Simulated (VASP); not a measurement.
**CoRe under changes of volume**

One of the cells (13.204 Å³/atom); the others are scaled copies at fixed shape and fractional positions:

```xyz
2
Lattice="2.7011 0.0000 0.0000 -1.3506 2.3392 0.0000 0.0000 0.0000 4.1795" Properties=species:S:1:pos:R:3 pbc="T T T"
Re    0.0000    1.5595    2.0897
Co    0.0000    0.0000    0.0000
```

The cell comes from a database or a generator and needn't be the stable form of this composition.

```yaml
Program: VASP 6.6.1
Functional: PBE
Potentials_or_basis: VASP PAW PBE potentials, release 64 (Re, Co)
Cutoff: 520 eV
k_mesh: 11 × 11 × 7
Occupations: fermi-dirac, width 0.05 eV
Spin: collinear spin, ferromagnetic start
Starting_moments: "[1.0, 2.0] μB"
```

```tsv
volume (Å³/atom)	energy over the lowest point (meV/atom)	pressure (GPa)	moment (μB per cell)
12.169	35.00	18.4	0.29
12.427	11.53	10.6	0.32
12.686	0.00	3.7	0.36
13.204	7.80	-8.0	0.44
13.463	24.92	-13.0	0.49
13.722	?	?	?
```

What does the run at 13.722 Å³/atom give?

Energy over the lowest point 49.55 meV/atom; pressure -17.3 GPa; moment 0.55 μB per cell.

Worked out: A Birch-Murnaghan fit of order 3 (a polynomial in V^(-2/3)) to the other rows has its minimum at 12.84 Å³/atom with B0 = V·E''(V) = 306 GPa and B' = 4.8 at fixed shape and positions, which overstates the stiffness. It gives 49.55 meV/atom at 13.722 Å³/atom, against the run's 49.55, and -dE/dV = -17.4 GPa, against -17.3. A straight line through the other rows of the moment, of slope 0.155 μB per Å³/atom, extrapolates to 0.52 μB, against the run's 0.55.

Energies are extrapolated to zero smearing.

Timing: 6 timed runs behind this (PBE equation of state; inputs of 2 atoms) took 74 s to 2 min of wall time each (median 1.8 min), on one MPI rank of Intel Xeon Platinum 8375C (Ice Lake). Launch command: `mpirun -np 1 vasp_std > vasp.out`. The hosts were shared, so the times are rough.
